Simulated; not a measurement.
## TiAl₂: what a set of calculations says

Plane-wave DFT with scalar-relativistic PAW potentials. The crystal relaxes under PBE to Cmmm with a = 3.933 Å, b = 12.149 Å, c = 4.008 Å, 15.96 Å³/atom. No spin polarisation.

```cif
data_structure
_symmetry_space_group_name_H-M 'Cmmm'
_symmetry_Int_Tables_number 65
_cell_length_a 3.9333
_cell_length_b 12.1495
_cell_length_c 4.0077
_cell_angle_alpha 90.000
_cell_angle_beta 90.000
_cell_angle_gamma 90.000
_cell_volume 191.52
loop_
_atom_site_label
_atom_site_type_symbol
_atom_site_symmetry_multiplicity
_atom_site_Wyckoff_symbol
_atom_site_fract_x
_atom_site_fract_y
_atom_site_fract_z
_atom_site_occupancy
Ti1 Ti 4 i 0.50000 0.84398 0.00000 1
Al1 Al 2 a 0.00000 0.00000 0.00000 1
Al2 Al 4 j 0.50000 0.67291 0.50000 1
Al3 Al 2 c 0.50000 0.00000 0.50000 1
```

Each line comes from a run of its own, at the level named and at that level's relaxed cell.

- Compression. r2SCAN: B0 = 117 GPa, B' = 4.0.
- Elasticity. PBEsol: B = 114, G = 84, E = 202 GPa, ν = 0.20 (Hill).
- Surfaces. PBE: (111) TiAl 1.77 J/m², work function 4.13 eV.
- Under pressure. r2SCAN: at 60 GPa the volume is 74.7 % of its rest value, relaxed within the start's symmetry (group found there: Cmmm).

All values are for 0 K without zero-point motion.

Cost: 15 of the runs behind this (inputs of 6 to 24 atoms) took 11 s to 16 min of wall time each (median 3.3 min), on 1 to 2 threads of various AMD EPYC, Arm Neoverse and Intel Xeon processors. The hosts were shared, so the times are rough. The program was a development build.
